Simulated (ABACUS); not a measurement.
**GeSe: equation of state with PBE**

GeSe:

```
CELL_PARAMETERS angstrom
0.00000 2.80845 2.80845
2.80845 0.00000 2.80845
2.80845 2.80845 0.00000
ATOMIC_POSITIONS crystal
Se 0.50000 0.50000 0.50000
Ge 0.00000 0.00000 0.00000
```

Measurements of this composition are mostly on another form, of space group No. 62.

```json
{"Program": "ABACUS 3.10.1", "Task": "equation of state", "Functional": "PBE", "Potentials or basis": "PseudoDojo NC SR 0.4.1 PBE standard", "Cutoff": "1184 eV", "Density cutoff": "4735 eV", "Basis": "plane waves", "k mesh": "8 × 8 × 8", "Occupations": "fermi-dirac, width 0.05 eV", "Spin": "no spin polarisation"}
```

```json
{
 "Equilibrium volume": "22.69 Å³/atom",
 "Bulk modulus": "57 GPa",
 "Pressure derivative of the bulk modulus": "4.4"
}
```

Energy against volume, from the lowest point:
| volume (Å³/atom) | energy (meV/atom) |
| --- | --- |
| 20.822 | 32.22 |
| 21.265 | 18.03 |
| 21.708 | 8.22 |
| 22.151 | 2.35 |
| 22.594 | 0.00 |
| 23.037 | 0.83 |
| 23.481 | 4.52 |

All runs of the series together: 54 s on 4 threads of Intel(R) Xeon(R) 6975P-C (Granite Rapids), with other jobs on the host.
